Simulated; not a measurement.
# Spin–orbit splittings in TiRh

```yaml
crystal:
  lattice:
    - [2.98800, 0.00000, 0.00000]
    - [0.00000, 2.98800, 0.00000]
    - [0.00000, 0.00000, 3.35000]
  atoms:
    - { symbol: Ti, position: [0.50000, 0.50000, 0.50000] }
    - { symbol: Rh, position: [0.00000, 0.00000, 0.00000] }
```

Atom numbers follow the list: Ti1, Rh2.

The cell is COD entry 1523124, as deposited and not checked against the literature; nothing was relaxed.

Spin polarisation is left out, and whether a magnetic state lies lower isn't shown here.

Methods: DFT, PBE, all-electron LAPW, scalar-relativistic; DFT, PBE, all-electron LAPW, Dirac equation with spin-orbit coupling.

Numerical set-up: a Γ-centred 11×11×10 k mesh, Fermi–Dirac smearing of 0.05 eV, basis error target 1 meV/atom, no spin polarisation.

Levels between -6 and 0 eV, each run counted from its own valence-band top where it has a gap, else its Fermi level. Scalar levels are listed once for both spins; with the coupling every spinor state is counted. Levels near the edges of the range can cross them.

Question: At Γ (0.000, 0.000, 0.000) the scalar-relativistic levels are -5.19, -5.06, -2.44 (×2), -1.77. What are they with spin–orbit coupling?

Answer: -5.20 (×2), -5.07 (×2), -2.51 (×2), -2.39 (×2), -1.76 (×2).

Question: At R (0.000, 0.500, 0.500) the scalar-relativistic levels are -5.19, -5.02, -3.27, -3.14, -1.32. What are they with spin–orbit coupling?

Answer: -5.20 (×2), -5.04 (×2), -3.30 (×2), -3.13 (×2), -1.32 (×2).

Question: At X (0.000, 0.500, 0.000) the scalar-relativistic levels are -4.54, -3.75, -3.24, -3.04, -2.43, -1.68, -0.94, -0.21. What are they with spin–orbit coupling?

Answer: -4.55 (×2), -3.78 (×2), -3.25 (×2), -3.05 (×2), -2.44 (×2), -1.67 (×2), -0.94 (×2), -0.21 (×2).

Of two timed runs behind this (inputs of 2 atoms), the shorter took 27 s of wall time and the longer 5.1 min, on one thread of Arm Neoverse V1 (where recorded). Launch command of the longer: `dft run input.yaml --threads 1 --pin off --max-ram 2048MiB --backend cpu --events-out ev --progress --plain --runs-dir out`. Some hosts were shared, so the times are rough. The program was a development build.
